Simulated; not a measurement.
**As₂Ir: the relaxed cell by functional**

The starting cell is an entry of the Crystallography Open Database (1971):

```
As Ir
1.0
     6.05490    0.00000    0.00000
     0.00000    6.07170    0.00000
    -2.42587    0.00000    5.66081
As Ir
8 4
Direct
  0.33800 0.36600 0.18200
  0.66200 0.86600 0.31800
  0.66200 0.63400 0.81800
  0.33800 0.13400 0.68200
  0.15100 0.62500 0.37000
  0.84900 0.12500 0.13000
  0.84900 0.37500 0.63000
  0.15100 0.87500 0.87000
  0.28200 0.00000 0.29300
  0.71800 0.50000 0.20700
  0.71800 0.00000 0.70700
  0.28200 0.50000 0.79300
```

Atoms and cell were relaxed at zero pressure with plane-wave PAW DFT (one set of PAW datasets, made under PBE, for all functionals; 420 eV; 4×4×4 Γ-centred mesh, fermi-dirac occupations of width 0.020 eV; no spin polarisation, no spin-orbit coupling, no dispersion correction), keeping the symmetry (P2_1/c, No. 14).

Q: What cells and energies do LDA, PBEsol, PBE give?

A: The relaxed conventional cells:

| functional | a (Å) | b (Å) | c (Å) | β (°) | volume (Å³/atom) | formation energy (eV/atom) |
| --- | --- | --- | --- | --- | --- | --- |
| LDA | 6.024 | 6.040 | 6.134 | 113.13 | 17.11 | -0.507 |
| PBEsol | 6.059 | 6.076 | 6.170 | 113.16 | 17.40 | -0.495 |
| PBE | 6.135 | 6.142 | 6.239 | 112.99 | 18.03 | -0.469 |
| the entry | 6.055 | 6.072 | 6.159 | 113.20 | 17.34 | – |

LDA gives the smallest volume and PBE the largest, 5.4 % more, the usual order, since LDA overbinds and PBE's gradient terms loosen the lattice. Against the entry's volume: LDA -1.4 %, PBEsol +0.3 %, PBE +4.0 %; PBEsol comes nearest. The formation energies span 0.04 eV an atom, lowest under LDA.

Caveats: each relaxation keeps the start's symmetry, so a distorted cell may lie lower; computed cells are at 0 K with fixed nuclei, while the entry holds thermal expansion, often some tenths of a per cent in volume and more in soft crystals; no spin-orbit coupling, which moves formation energies of heavy elements; formation energies are at zero smearing against the elements' usual phases under the same functional, gases as free molecules, uncorrected.

Timing: 4 timed runs behind this (inputs of 12 atoms) took 56 to 63 s of wall time each, on 4 threads of Intel Xeon Platinum 8488C (Sapphire Rapids). Launch command: `dft run input.yaml --threads 4 --pin off --max-ram 10240MiB --backend cpu --events-out ev --progress --plain --runs-dir out`. The hosts were shared, so the times are rough. The program was a development build.
